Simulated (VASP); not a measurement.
# CeO2 under changes of volume

One of the cells (13.439 Å³/atom); the others are scaled copies at fixed shape and fractional positions:

```
CELL_PARAMETERS angstrom
0.00000 2.72156 2.72156
2.72156 0.00000 2.72156
2.72156 2.72156 0.00000
ATOMIC_POSITIONS crystal
Ce 0.00000 0.00000 0.00000
O 0.75000 0.75000 0.75000
O 0.25000 0.25000 0.25000
```

- Program: VASP 6.6.1
- Functional: PBEsol
- Potentials or basis: VASP PAW PBE potentials, release 64 (Ce, O)
- Cutoff: 520 eV
- k mesh: 9 × 9 × 9
- Occupations: fermi-dirac, width 0.05 eV
- Spin: collinear spin, ferromagnetic start
- Starting moments: [1.0, 0.0, 0.0] μB

```tsv
volume (Å³/atom)	energy over the lowest point (meV/atom)	pressure (GPa)	gap on the mesh (eV)
12.385	?	?	?
12.648	9.00	7.4	2.14
12.912	0.00	3.0	2.08
13.439	2.09	-4.6	1.97
13.702	11.82	-7.8	1.91
13.966	26.53	-10.6	1.85
```

**Question.** What does the run at 12.385 Å³/atom give?

**Answer.** Energy over the lowest point 25.71 meV/atom; pressure 12.4 GPa; gap on the mesh 2.20 eV.

Worked out: A Birch-Murnaghan fit of order 3 (a polynomial in V^(-2/3)) to the other rows has its minimum at 13.13 Å³/atom with B0 = V·E''(V) = 192 GPa and B' = 4.5. It gives 25.71 meV/atom at 12.385 Å³/atom, against the run's 25.71, and -dE/dV = 12.7 GPa, against 12.4. A straight line through the other rows of the gap, of slope -2.9 eV per unit of ln V, extrapolates to 2.20 eV, against the run's 2.20.

Energies are extrapolated to zero smearing.

Caveats: the magnetic or orbital state may not be the lowest; the PAW data sets were made with another functional, which shifts forces and pressure a little; spin-orbit coupling is left out, which moves the levels of the heavy elements; an odd mesh through Γ misses points on the zone boundary, where band edges often lie; without U or exact exchange the f levels are misplaced, which can shift volumes.

Run times: 6 timed runs behind this (PBEsol equation of state; inputs of 3 atoms) took 52 to 62 s of wall time each (median 58 s), on one MPI rank of Intel Xeon 6975P-C (Granite Rapids). Launch command: `mpirun -np 1 vasp_std > vasp.out`. The hosts were shared with other jobs.
